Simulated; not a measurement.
# Ta: a run for elastic constants

The task is a run for elastic constants on Ta.

Method: DFT, PBEsol, PAW with the program's default frozen-core files, scalar-relativistic; elastic constants from stresses of strained cells.

2 further runs of the same task are left out: 2 that didn't finish.

### Step 1. Starting point

It takes space group Im-3m (No. 229, cubic). The conventional cell has a = 3.282 Å, b = 3.282 Å, c = 3.282 Å, α = 90.00°, β = 90.00°, γ = 90.00°. Ta (site symmetry m-3m) is surrounded by 8 Ta at 2.84 Å.

As a file:

```cif
data_structure
_symmetry_space_group_name_H-M 'P 1'
_symmetry_Int_Tables_number 1
_cell_length_a 2.8425
_cell_length_b 2.8425
_cell_length_c 2.8425
_cell_angle_alpha 109.471
_cell_angle_beta 109.471
_cell_angle_gamma 109.471
_cell_volume 17.68
loop_
_atom_site_label
_atom_site_type_symbol
_atom_site_fract_x
_atom_site_fract_y
_atom_site_fract_z
_atom_site_occupancy
Ta1 Ta 0.00000 0.00000 0.00000 1
```

### Step 2. Input and run

The input, input.yaml:

```yaml
crystal:
  lattice:
    - [-1.64111133546, 1.64111133546, 1.64111133546]
    - [1.64111133546, -1.64111133546, 1.64111133546]
    - [1.64111133546, 1.64111133546, -1.64111133546]
  atoms:
    - { symbol: Ta, position: [0.0, 0.0, 0.0] }
kpoints:
  mp_grid: { grid: [24, 24, 24] }
scf:
  occupations: { method: fixed }
  max_iter: 100
hamiltonian:
  xc: pbesol
  pseudopotentials: { kind: paw }
elastic:
  mode: relaxed_ion
  stencil: two_point
  amplitude: 0.008
```

On the command line:

```sh
$ dft run input.yaml --threads 1 --pin off --max-ram 2048MiB --backend cpu --events-out ev --progress --plain --runs-dir out
```

The log of the run:

```text
Error: inconsistent input (scf.occupations.method, magnetization): a σ = 0 step fill (method: fixed, or a smearing width below the step floor) cannot realise an odd electron count (13) without a locked total moment — the per-k integer fill puts the same N_el/2 bands in each spin channel; set magnetization.spin_polarized: true with magnetization.spin_locking.lock_magnetization: hard and an odd magnetization.initial_magnetization (the unpaired electron then fills one channel), or use a smearing method with a finite width, such as fermi_dirac
```

It took 0.14 s on 1 thread of Arm Neoverse V1, shared host; peak memory 0.078 GiB.

### Step 3. Diagnosis

The run ended at the input check. The line that matters: «inconsistent input (scf.occupations.method, magnetization): a σ = 0 step fill (method: fixed, or a smearing width below the step floor) cannot realise an odd electron count (13) without a locked total moment ...»

The suspect setting: scf.occupations.method is fixed. A step filling can't move electrons between bands or spin channels.

Remedy: set scf.occupations.method to fermi_dirac.

### Step 4. The mended run

Other changes include scf.max_iter, scf.occupations.

Changes to input.yaml since step 2:

```diff
@@ -10,4 +10,3 @@
 scf:
-  occupations: { method: fixed }
-  max_iter: 100
+  occupations: { method: fermi_dirac, width: 0.1 }
 hamiltonian:
```

On the command line:

```sh
$ dft run input.yaml --threads 1 --pin off --max-ram 2048MiB --backend cpu --events-out ev --progress --plain --runs-dir out
```

From the output:

```text
[...]
Basis set: ecut = 420 eV, 369 PW (Γ), exchange–correlation on 40×40×40 points (8 copies of the dense FFT grid, shifted against one another)
[...]
k-points: 413 of 13824
[...]
SCF iter   1: F=—  HF=-9806.520586 eV  |F-HF|=—  |Δ(HF+E_count)|=         —  Δρ=2.22e-3  dr2=2.33e-4  ethr=1.77e-3  ⟨swp⟩=5.2  Hψ=25504  notcnv=0
preconditioner: auto → none  [metal: Δε(μ)=0.005 eV  Ē_g=8.483 eV  σ=0.100 eV  W_gap=0.01  n_scr=0 (ndim 8)  ℏωp=19.7 eV  f_vac=0.000  D(μ)=1.28/eV (n_scr^D=12)]
SCF iter   2: F=—  HF=-9806.520375 eV  |F-HF|=—  |Δ(HF+E_count)|=   2.11e-4  Δρ=1.03e-3  dr2=4.56e-5  ethr=1.79e-6  ⟨swp⟩=2.1  Hψ=9922  notcnv=0
[...]
Basis set: ecut = 420 eV, 353 PW (Γ), exchange–correlation on 40×40×40 points (8 copies of the dense FFT grid, shifted against one another)
[...]
k-points: 1063 of 13824
[...]
Basis set: ecut = 420 eV, 361 PW (Γ), exchange–correlation on 40×40×40 points (8 copies of the dense FFT grid, shifted against one another)
[...]
k-points: 1963 of 13824
[...]
SCF iter   5: F=—  HF=-9806.520148 eV  |F-HF|=—  |Δ(HF+E_count)|=  3.64e-12  Δρ=8.24e-8  dr2=1.81e-13  ethr=3.86e-14 (applied; sched 1.00e-12)  ⟨swp⟩=2.3  Hψ=27586  notcnv=0  defer=83
SCF iter   6: F=-9806.520148 eV  HF=-9806.520148 eV  |F-HF|=7.28e-12  |Δ(HF+E_count)|=    0.00e0  Δρ=3.60e-9  dr2=1.07e-15  ethr=1.00e-12  ⟨swp⟩=4.0  Hψ=60751  notcnv=0
[...]
SCF converged after 9 iterations
Free energy (F): -9806.520413 eV
[...]
E sigma→0 (E₀):  -9806.499200 eV
[...]
Fermi energy:    18.873379 eV
[...]
  P = ⅓ Tr σ = -0.0115 GPa (-0.115 kbar)
[...]
```

It took 79 s on 1 thread of Arm Neoverse V1, shared host; peak memory 0.67 GiB.

### Step 5. Results

```
                           quantity                                    value
                          first try                                  refused
                              cause  fixed occupations where they can't hold
                         second try                                converged
energy (zero set by the potentials)                            -9806.5204 eV
```

With the input mended the run converges.
